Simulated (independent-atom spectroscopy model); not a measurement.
Computed as the mass-weighted sum of elemental attenuation coefficients from the Elam tables. Densities come from database cells, mostly DFT-relaxed, and some compounds are hypothetical. Photon energy 100 keV.

Question: Which material comes closest to a target of 81 for photoabsorption share (%)?
A. GaCl₂ (2.823 g/cm³)
B. Sc (2.99 g/cm³)
C. TaNi₂Te₃ (7.923 g/cm³)
D. AsRhS (7.122 g/cm³)

Answer: D. The values are Sc 38.4; GaCl₂ 54.7; AsRhS 79.0; TaNi₂Te₃ 90.0.
